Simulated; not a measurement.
A plane-wave DFT run (scalar-relativistic PAW potentials unless the input names others): input and command.

```yaml
crystal:
  lattice:
    - [0.0, 2.2113697962, 2.2113697962]
    - [2.2113697962, 0.0, 2.2113697962]
    - [2.2113697962, 2.2113697962, 0.0]
  atoms:
    - { symbol: Ti, position: [0.0, 0.0, 0.0] }
    - { symbol: H, position: [0.25, 0.25, 0.25] }
    - { symbol: H, position: [0.75, 0.75, 0.75] }
  symmetry: { detect: false }
basis:
  ecutwfc: 420
kpoints:
  mp_grid: { grid: [16, 16, 16] }
hamiltonian:
  xc: pbesol
scf:
  occupations: { method: gaussian, width: 0.1 }
  convergence: { dr2_threshold: 1.0e-09 }
output:
  forces: true
  eigenvalues: true
  stress: true
```

```bash
dft run input.yaml --threads 1 --pin off --max-ram 2560MiB --backend cpu --events-out ev --progress --plain --runs-dir out
```

Abridged log:
```
Warning: output.stress: scf.convergence.dr2_threshold = 1e-9 eV is looser than the 3e-10 eV advised for a printed stress (1e-10 eV for each atom of the cell: 3). ...
Pseudopotentials: kind: paw
Pseudopotential: Ti, paw, valence charge 12, recommended cutoff 420 eV (normal)
Pseudopotential: H, paw, valence charge 1, recommended cutoff 420 eV (normal)
Functional definition: PBEsol
Crystal: 3 atoms, lattice volume = 21.628 Å³
Basis set: ecut = 420 eV, 411 PW (Γ), exchange–correlation on 48×48×48 points (8 copies of the dense FFT grid, shifted against one another)
Bands: 11, of which v1, the nominal top of the filled ones, is band 7 counted from 1 (6 counted from 0)
Symmetry: 1 space group operations
k-points: 2052 of 4096 (time reversal used)
Initial density: superposition of atomic densities (neutral atoms: chi_scale 0, normalization atom), corrected by the library's trained network
Initial wavefunctions: pseudopotential atomic-orbital guess
Functional: x = pbesol(κ = 0.804, μ = 0.12345679), c = pbesol(β = 0.046)
SCF iter   1: F=—  HF=-2506.906046 eV  |F-HF|=—  |Δ(HF+E_count)|=         —  Δρ=1.02e-2  dr2=1.35e-2  ethr=1.77e-3  ⟨swp⟩=4.2  Hψ=116950  notcnv=0
SCF iter   2: F=—  HF=-2506.902538 eV  |F-HF|=—  |Δ(HF+E_count)|=   3.51e-3  Δρ=5.64e-3  dr2=4.58e-3  ethr=9.66e-5  ⟨swp⟩=1.0  Hψ=38988  notcnv=0
SCF iter   3: F=—  HF=-2506.900984 eV  |F-HF|=—  |Δ(HF+E_count)|=   1.55e-3  Δρ=6.46e-4  dr2=7.04e-5  ethr=3.27e-5  ⟨swp⟩=2.0  Hψ=26353  notcnv=0
SCF iter   4: F=—  HF=-2506.900976 eV  |F-HF|=—  |Δ(HF+E_count)|=   8.42e-6  Δρ=4.44e-4  dr2=4.18e-5  ethr=5.03e-7  ⟨swp⟩=2.0  Hψ=37392  notcnv=0
SCF iter   5: F=—  HF=-2506.900962 eV  |F-HF|=—  |Δ(HF+E_count)|=   1.37e-5  Δρ=3.87e-5  dr2=8.38e-8  ethr=2.99e-7  ⟨swp⟩=2.5  Hψ=34815  notcnv=0
SCF iter   6: F=—  HF=-2506.900962 eV  |F-HF|=—  |Δ(HF+E_count)|=   3.10e-7  Δρ=4.01e-6  dr2=3.16e-9  ethr=5.99e-10  ⟨swp⟩=2.4  Hψ=37284  notcnv=0
SCF iter   7: F=-2506.900962 eV  HF=-2506.900962 eV  |F-HF|=2.27e-12  |Δ(HF+E_count)|=  5.53e-10  Δρ=2.52e-7  dr2=5.18e-12  ethr=7.14e-12  ⟨swp⟩=4.6  Hψ=67572  notcnv=0
SCF 1 converged in 7 iterations: F = -2506.900962 eV  dr2 = 5.18e-12
SCF converged after 7 iterations
Free energy (F): -2506.900962 eV
Harris-Foulkes:  -2506.900962 eV  (|F-HF|=2.27e-12)
Internal energy: -2506.890812 eV  (E = F + TS)
E sigma→0 (E₀):  -2506.895887 eV
Entropy (-TS):   -0.010149 eV (-3.383 meV/atom)
Fermi energy:    11.873613 eV
--- Forces (eV/Å), atoms counted from 1 ---
  atom   1  Ti     0.00000000    -0.00000003     0.00000001
  atom   2  H     -0.00000073     0.00000002     0.00000003
  atom   3  H      0.00000071    -0.00000010     0.00000000
--- Stress (GPa, compression-positive) ---
       -4.546619       0.000000       0.000001
        0.000000      -4.546618      -0.000012
        0.000001      -0.000012      -4.546618
  P = ⅓ Tr σ = -4.5466 GPa (-45.466 kbar)
```

Apart from outputs and empty bands, the input differs from a reference run on usual settings in scf.convergence.dr2_threshold: not typed → 1e-09; crystal.symmetry: not typed → {"detect": false}. The reference, at the same geometry (not necessarily relaxed), gave pressure -4.55 GPa, largest force 0.000 eV/Å, no gap on the mesh. This run converged in 7 SCF iterations (reference: 6) with an energy at zero smearing within 0.01 meV/atom of the reference's, pressure -4.55 GPa, largest force 0.000 eV/Å, no gap on the mesh.

The run took 50 s on 1 thread of Arm Neoverse V1, with other jobs on the host, peak memory 0.92 GiB.